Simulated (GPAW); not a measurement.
Crystal: Mn3Si.

```
CELL_PARAMETERS angstrom
0.00000 2.86100 2.86100
2.86100 0.00000 2.86100
2.86100 2.86100 0.00000
ATOMIC_POSITIONS crystal
Mn 0.75000 0.75000 0.75000
Mn 0.25000 0.25000 0.25000
Mn 0.50000 0.50000 0.50000
Si 0.00000 0.00000 0.00000
```

- Program: GPAW 26.7.0
- Task: relaxation of cell and atoms
- Functional: PBEsol
- Dispersion: D3(BJ)+ATM
- Potentials or basis: PAW data sets generated in the run's folder for this functional
- Cutoff: 600 eV
- Basis: pw
- k mesh: 6 × 6 × 6
- Occupations: fermi-dirac, width 0.05 eV
- Spin: collinear spin, ferromagnetic start
- Starting moments: [4.0, 4.0, 4.0, 0.0] μB

At the start: pressure -18.5 GPa; volume 11.71 Å³/atom.

Task: How do energy, volume and symmetry change on relaxing?

Result: Over 4 steps the energy falls by 65.0 meV/atom and the volume is 10.68 Å³/atom (-8.8 %); space group Fm-3m (No. 225, to 0.05 Å); moment 1.09 μB per cell.

The path:
```
step  energy change (eV)  largest force (eV/Å)  pressure (GPa)  volume (Å³)
   1              0.0000                0.0000          -18.48        46.84
   2             -0.0722                0.0000          -16.14        46.16
   3             -0.2557                0.0000            2.61        42.22
   4             -0.2600                0.0000           -0.27        42.71
```

Final structure:
```
Mn Si
1.0
     0.00000    2.77433    2.77433
     2.77433    0.00000    2.77433
     2.77433    2.77433    0.00000
Mn Si
3 1
Cartesian
  4.1615 4.1615 4.1615
  1.3872 1.3872 1.3872
  2.7743 2.7743 2.7743
  0.0000 0.0000 0.0000
```

Caveat: each step starts from the last one's moments, so a moment once lost doesn't come back; the real-space grid changes only in steps as the cell moves; pairwise dispersion overbinds metals, which lowers pressure and volume.

The GPAW run behind this (4 atoms in its input) needed 8.7 min (wall time) on one thread of Arm Neoverse V2. The host was shared with other jobs, which can slow a run.
